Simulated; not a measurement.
# WN₂: ideal shear of a crystal plane

Method: DFT PBE, scalar-relativistic, plane waves, PAW. The runs took a 420 eV cutoff, a Γ-centred 10×10×2 mesh and Gaussian smearing (0.05 eV). Spin–orbit coupling is left out, which matters for the heavy elements here. No spin polarisation. Energies are free energies at this smearing, counted from the undisturbed cell; pressure is positive in compression.

The undisturbed cell (relaxed at this level; it needn't be the usual structure):

```
W N
1.0
    -2.93100    0.00000    0.00000
     1.46550   -2.53832    0.00000
     0.00000    0.00000   15.57216
W N
4 8
Direct
  0.66667 0.33333 0.96010
  0.66667 0.33333 0.46010
  0.33333 0.66667 0.71010
  0.33333 0.66667 0.21010
  0.00000 0.00000 0.03993
  0.00000 0.00000 0.53993
  0.00000 0.00000 0.63027
  0.00000 0.00000 0.13027
  0.00000 0.00000 0.78993
  0.00000 0.00000 0.28993
  0.00000 0.00000 0.88027
  0.00000 0.00000 0.38027
```

The cut lies on the cell's a–b face, a (0 0 1) plane (indices in the standard cell, whose axes needn't be the Cartesian ones shown) of area 7.44 Å², between layers 1.24 Å apart. Vector c is tilted by f times 1·a + 0·b (length 2.931 Å) with the atoms' Cartesian places fixed: one unrelaxed fault a cell. The traction is dγ/du, the slope of γ against the slip u in Å. Some rows repeat others by symmetry and weren't run.

| f | γ (mJ/m²) | traction (GPa) |
| --- | --- | --- |
| 0.0000 | 0 | 0.0 |
| 0.1000 | 1174 | 80.0 |
| 0.2000 | 4536 | 136.5 |
| 0.3000 | 8778 | 142.3 |
| 0.4000 | 12539 | 104.4 |
| 0.5000 | 14193 | 0.0 |
| 0.6000 | 12539 | -104.4 |
| 0.7000 | 8778 | -142.3 |
| 0.8000 | 4536 | -136.5 |
| 0.9000 | 1174 | -80.0 |

**Question.** Read off the first barrier and the stress needed to climb it, and compare with Frenkel's sinusoid.

**Answer.** The first sampled maximum lies at f = 0.500, a slip of 1.47 Å, with γ ≈ 14193 mJ/m², which stands in for the unstable fault energy γ_us, and the steepest sampled slope before it is 142.3 GPa. A sinusoid γ = γ_us sin²(πu/λ) with its maximum there has λ = 2.93 Å and a largest slope πγ_us/λ = 152.1 GPa (1 mJ/m² per Å = 0.01 GPa). The stand-in is too high: the stress and forces give a traction of 301.1 GPa across the line at this point, so it is no saddle, and slip that bends off the line crosses lower.

**Question.** Is there a metastable fault on this line?

**Answer.** Apart from points where γ returns to about zero, no local minimum shows among the samples, so at this sampling the line offers no fault for a dislocation to split on; a fault can still lie off the line.

The cut is rigid; relaxing the faces lowers these energies and usually the stresses.

The gap closes along the scan, which can put kinks into the curve.

Cost: 6 runs of about 10 core-minutes in all, on AMD EPYC 7R43 (Zen 3) (shared hosts).